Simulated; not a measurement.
# SnS (Cmcm): further runs, part 2 of 2

## Step 3: Band structure, r2SCAN, spin-orbit coupling, no magnetisation

input.yaml reads:

```yaml
crystal:
  lattice:
    - [2.074, -5.74, 0.0]
    - [2.074, 5.74, 0.0]
    - [0.0, 0.0, 4.177]
  atoms:
    - { symbol: Sn, position: [0.12, 0.88, 0.75] }
    - { symbol: Sn, position: [0.88, 0.12, 0.25] }
    - { symbol: S, position: [0.349, 0.651, 0.75] }
    - { symbol: S, position: [0.651, 0.349, 0.25] }
hamiltonian:
  xc: r2scan
  pseudopotentials: { kind: paw_fr }
magnetization:
  noncollinear: true
  spin_orbit: true
kpoints:
  mp_grid: { grid: [7, 7, 7] }
  band_path:
    path:
      - [[0.0, 0.0, 0.0], [0.2826387658, 0.2826387658, 0.0], [0.0, 0.5, 0.0], [0.0, 0.5, 0.5], [0.2826387658, 0.2826387658, 0.5], [0.0, 0.0, 0.5], [0.0, 0.0, 0.0], [-0.5, 0.5, 0.0], [-0.2826387658, 0.7173612342, 0.0], [-0.2826387658, 0.7173612342, 0.5], [-0.5, 0.5, 0.5], [-0.5, 0.5, 0.0]]
      - [[0.0, 0.0, 0.5], [-0.5, 0.5, 0.5]]
    npoints: 14
scf:
  occupations: { method: fermi_dirac, width: 0.05 }
  n_extra_bands: 10
output:
  forces: true
  stress: true
  eigenvalues: true
  fatbands: false
  write_density: true
  write_potential: true
  elf: true
  volumetric_format: npy
```

Potentials or basis: built-in PAW.

Command:

```bash
> dft run input.yaml --threads 2 --pin off --max-ram 5120MiB --backend cpu --events-out ev --progress --plain --runs-dir out
```

The program printed:

```text
Warning: RAYON_NUM_THREADS=2 ignored (pool sized by the plan → 2); use --threads N
scf.n_extra_bands = 10 over 40 filled bands (N_el = 40.0): the run solves 50 bands
Engine: dft, aarch64-unknown-linux-gnu
Pseudopotentials: kind: paw_fr
Pseudopotential: Sn, paw_fr, valence charge 14, recommended cutoff 500 eV (meta_gga), Sn.paw#standard-fr
Pseudopotential: S, paw_fr, valence charge 6, recommended cutoff 500 eV (meta_gga), S.paw#standard-fr
Functional definition: r2SCAN
[... 66 lines left out ...]
  Σ components = -13869.624832   (vs F -13869.624832, Δ=0.00e0)
--- Forces (eV/Å), atoms counted from 1 ---
  atom   1  Sn     0.00000000    -0.61572701     0.00000000
  atom   2  Sn     0.00000000     0.61572701     0.00000000
  atom   3  S      0.00000000     0.23473017     0.00000000
  atom   4  S      0.00000000    -0.23473017     0.00000000
  max |Σ_I F_I| component: 1.11e-16 eV/Å
--- Stress (GPa, compression-positive) ---
       -2.958717       0.000000       0.000000
        0.000000      -1.921313       0.000000
        0.000000       0.000000      -3.131363
  P = ⅓ Tr σ = -2.6705 GPa (-26.705 kbar)
--- Band table (eV; the first three rows and the last of 64) ---
  k-point 0: bands = ["-14.9416", "-14.9416", "-14.9361", "-14.9361", "-14.8957", "-14.8957", "-14.8821", "-14.8821", "-13.9132", "-13.9132", "-13.9122", "-13.9122", "-13.8775", "-13.8775", "-13.8591", "-13.8591", "-13.8460", "-13.8460", "-13.8307", "-13.8307", "-6.3296", "-6.3296", "-4.6044", "-4.6044", "1.7883", "1.7883", "1.9897", "1.9897", "3.1901", "3.1901", "4.0556", "4.0556", "4.5066", "4.5066", "5.3704", "5.3704", "5.8470", "5.8470", "7.1423", "7.1423", "11.7989", "11.7989", "11.9539", "11.9539", "12.0696", "12.0696", "12.4233", "12.4233", "13.1760", "13.1760"]
  k-point 1: bands = ["-14.9412", "-14.9412", "-14.9362", "-14.9362", "-14.8947", "-14.8947", "-14.8823", "-14.8823", "-13.9136", "-13.9136", "-13.9110", "-13.9110", "-13.8764", "-13.8764", "-13.8572", "-13.8572", "-13.8469", "-13.8469", "-13.8322", "-13.8322", "-6.2183", "-6.2183", "-4.6232", "-4.6232", "1.3527", "1.3527", "1.9465", "1.9465", "2.9809", "2.9809", "4.4200", "4.4200", "4.6543", "4.6543", "5.4879", "5.4879", "6.1282", "6.1282", "7.0134", "7.0134", "11.1748", "11.1748", "11.3580", "11.3580", "12.1291", "12.1291", "12.4137", "12.4137", "12.7471", "12.7471"]
  k-point 2: bands = ["-14.9400", "-14.9400", "-14.9366", "-14.9366", "-14.8920", "-14.8920", "-14.8832", "-14.8832", "-13.9132", "-13.9132", "-13.9101", "-13.9101", "-13.8729", "-13.8729", "-13.8544", "-13.8544", "-13.8483", "-13.8483", "-13.8351", "-13.8351", "-5.9053", "-5.9053", "-4.7314", "-4.7314", "0.7281", "0.7281", "1.4771", "1.4771", "3.0798", "3.0798", "4.7780", "4.7780", "5.0424", "5.0424", "5.7538", "5.7538", "6.7028", "6.7028", "6.8599", "6.8599", "10.1356", "10.1356", "10.2999", "10.2999", "10.6647", "10.6647", "11.4524", "11.4524", "13.0023", "13.0023"]
  k-point 63: bands = ["-14.9389", "-14.9389", "-14.9385", "-14.9385", "-14.8877", "-14.8877", "-14.8838", "-14.8838", "-13.9109", "-13.9109", "-13.9102", "-13.9102", "-13.8714", "-13.8714", "-13.8662", "-13.8662", "-13.8377", "-13.8377", "-13.8329", "-13.8329", "-5.3444", "-5.3444", "-5.0405", "-5.0405", "-0.1833", "-0.1833", "0.3057", "0.3057", "5.3389", "5.3389", "5.4643", "5.4643", "5.7958", "5.7958", "5.8834", "5.8834", "6.5541", "6.5541", "7.1329", "7.1329", "9.2934", "9.2934", "10.1885", "10.1885", "10.3925", "10.3925", "10.7117", "10.7117", "11.1073", "11.1073"]
```

rho_z.tsv:

```text
# z_ang	rho[e/angstrom^3]	m_x[e/angstrom^3]	m_y[e/angstrom^3]	m_z[e/angstrom^3]	m_norm[e/angstrom^3]
# format = dft-planar-average/11
# lattice	2.074000000	-5.740000000	0.000000000
# lattice	2.074000000	5.740000000	0.000000000
# lattice	0.000000000	0.000000000	4.177000000
# sites	4
# site	50	2.074000000	4.362400000	3.132750000
# site	50	2.074000000	-4.362400000	1.044250000
# site	16	2.074000000	1.733480000	3.132750000
# site	16	2.074000000	-1.733480000	1.044250000
0.000000	1.772858e-1	0.000000e0	0.000000e0	0.000000e0	0.000000e0
0.130531	1.875959e-1	0.000000e0	0.000000e0	0.000000e0	0.000000e0
0.261062	2.199345e-1	0.000000e0	0.000000e0	0.000000e0	0.000000e0
0.391594	2.774413e-1	0.000000e0	0.000000e0	0.000000e0	0.000000e0
0.522125	3.620367e-1	0.000000e0	0.000000e0	0.000000e0	0.000000e0
0.652656	4.695389e-1	0.000000e0	0.000000e0	0.000000e0	0.000000e0
[... 24 lines left out ...]
3.915937	2.199345e-1	0.000000e0	0.000000e0	0.000000e0	0.000000e0
4.046469	1.875959e-1	0.000000e0	0.000000e0	0.000000e0	0.000000e0
```

Wall time 2.6 min (2 threads of Arm Neoverse V2, shared host); peak memory 1.6 GiB.

What came out:

```yaml
Free_energy: -13869.6248 eV
Pressure: -2.7 GPa
Largest_force: 0.616 eV/Å
Band_gap_on_the_k_mesh: 0.99 eV, indirect (least direct gap 1.16 eV)
Band_gap_along_the_path: 0.78 eV, indirect (least direct gap 0.89 eV)
```

Forces in eV/Å, atoms in the order of the input:
```
Sn   0.000 -0.616  0.000
Sn   0.000  0.616  0.000
S    0.000  0.235  0.000
S    0.000 -0.235  0.000
```

Levels at the corners of the path, in eV from the valence-band top:
```
point  band 37  band 38  band 39  band 40  band 41  band 42  band 43  band 44
    Γ    -1.93    -1.93    -0.63    -0.63     4.02     4.02     4.18     4.18
    X    -1.37    -1.37     0.00     0.00     1.22     1.22     1.59     1.59
    S    -0.89    -0.89    -0.16    -0.16     1.41     1.41     1.72     1.72
    R    -1.90    -1.90    -1.90    -1.90     2.81     2.81     2.81     2.81
    A    -1.99    -1.99    -1.95    -1.95     2.59     2.59     2.73     2.73
    Z    -0.46    -0.46    -0.46    -0.46     1.40     1.40     1.40     1.40
    Γ    -1.93    -1.93    -0.63    -0.63     4.02     4.02     4.18     4.18
    Y    -1.91    -1.91    -0.76    -0.76     0.78     0.78     3.53     3.53
   X1    -1.37    -1.37     0.00     0.00     1.22     1.22     1.59     1.59
   A1    -1.99    -1.99    -1.95    -1.95     2.59     2.59     2.73     2.73
    T    -1.10    -1.10    -1.10    -1.10     2.10     2.10     2.10     2.10
    Y    -1.91    -1.91    -0.76    -0.76     0.78     0.78     3.53     3.53
    Z    -0.46    -0.46    -0.46    -0.46     1.40     1.40     1.40     1.40
    T    -1.10    -1.10    -1.10    -1.10     2.10     2.10     2.10     2.10
```

Caveat: the k mesh misses the band edges, so the gap on the mesh is wider than the one along the path; the cell was measured hot, at 905 K; the PAW data sets come from PBE, with cores solved anew for the run's functional, which leaves a small shift of forces and pressure.

## Step 4: Band structure, SVWN5

input.yaml, as its differences from that of step 3:

```diff
@@ -11,7 +11,4 @@
 hamiltonian:
-  xc: r2scan
-  pseudopotentials: { kind: paw_fr }
-magnetization:
-  noncollinear: true
-  spin_orbit: true
+  xc: { exchange: slater, correlation: vwn5 }
+  pseudopotentials: { kind: paw }
 kpoints:
@@ -30,6 +27,2 @@
   eigenvalues: true
-  fatbands: false
-  write_density: true
-  write_potential: true
-  elf: true
-  volumetric_format: npy
+  fatbands: true
```

Command:

```bash
> dft run input.yaml --threads 2 --pin off --max-ram 5120MiB --backend cpu --events-out ev --progress --plain --runs-dir out
```

It took 14 s on 2 threads of Arm Neoverse V2, shared host; peak memory 0.48 GiB.

It converged, with:

```yaml
Free_energy: -13501.2325 eV
Pressure: -5.8 GPa
Largest_force: 0.572 eV/Å
Band_gap_on_the_k_mesh: 0.81 eV, indirect (least direct gap 0.93 eV)
Band_gap_along_the_path: 0.55 eV, indirect (least direct gap 0.56 eV)
```

Forces in eV/Å, atoms in the order of the input:
```
Sn   0.000 -0.572  0.000
Sn   0.000  0.572  0.000
S    0.000  0.150  0.000
S    0.000 -0.150  0.000
```

Stress tensor (GPa, compression positive):
```
-6.26  0.00  0.00
 0.00 -4.80  0.00
 0.00  0.00 -6.30
```

Levels at the corners of the path, in eV from the valence-band top:
| point | band 18 | band 19 | band 20 | band 21 | band 22 | band 23 |
| --- | --- | --- | --- | --- | --- | --- |
| Γ | -2.14 | -1.65 | -0.53 | 3.80 | 3.83 | 4.02 |
| X | -1.71 | -1.28 | -0.06 | 1.19 | 1.20 | 1.89 |
| S | -1.70 | -0.78 | -0.23 | 1.38 | 1.43 | 1.46 |
| R | -3.66 | -1.69 | -1.69 | 2.56 | 2.56 | 4.41 |
| A | -3.05 | -1.78 | -1.78 | 2.44 | 2.44 | 4.66 |
| Z | -1.73 | -0.39 | -0.39 | 1.18 | 1.18 | 1.93 |
| Γ | -2.14 | -1.65 | -0.53 | 3.80 | 3.83 | 4.02 |
| Y | -1.97 | -1.63 | -0.58 | 0.55 | 3.30 | 3.95 |
| X1 | -1.71 | -1.28 | -0.06 | 1.19 | 1.20 | 1.89 |
| A1 | -3.05 | -1.78 | -1.78 | 2.44 | 2.44 | 4.66 |
| T | -1.68 | -1.07 | -1.07 | 1.80 | 1.80 | 2.48 |
| Y | -1.97 | -1.63 | -0.58 | 0.55 | 3.30 | 3.95 |
| Z | -1.73 | -0.39 | -0.39 | 1.18 | 1.18 | 1.93 |
| T | -1.68 | -1.07 | -1.07 | 1.80 | 1.80 | 2.48 |

Caveat: the k mesh misses the band edges, so the gap on the mesh is wider than the one along the path; spin-orbit coupling is left out, which moves the levels of the heavy elements; the cell was measured hot, at 905 K; the PAW data sets come from PBE, with cores solved anew for the run's functional, which leaves a small shift of forces and pressure.

## Step 5: Summary

```tsv
level	spin	cutoff (eV)	gap on the mesh (eV)	pressure (GPa)	largest force (eV/Å)
BLYP	off	420	0.99	2.8	0.37
r2SCAN	SOC, no magnetisation	500	0.99	-2.7	0.62
SVWN5	off	420	0.81	-5.8	0.57
```

Alike in all rows: task band structure; potentials or basis built-in PAW; cell as given; k mesh 7 × 7 × 7; smearing fermi-dirac 0.05 eV.

The pressure there spans -5.8 GPa (SVWN5) to 2.8 GPa (BLYP); a positive pressure means that this level wants a larger cell, a negative one a smaller.

Caveats: the k mesh misses the band edges, so the gap on the mesh is wider than the one along the path; the cell was measured hot, at 905 K; the PAW data sets come from PBE, with cores solved anew for the run's functional, which leaves a small shift of forces and pressure; spin-orbit coupling is left out, which moves the levels of the heavy elements (some runs).

Total energies depend on the potentials used, so only differences within one code and one set of settings carry meaning.
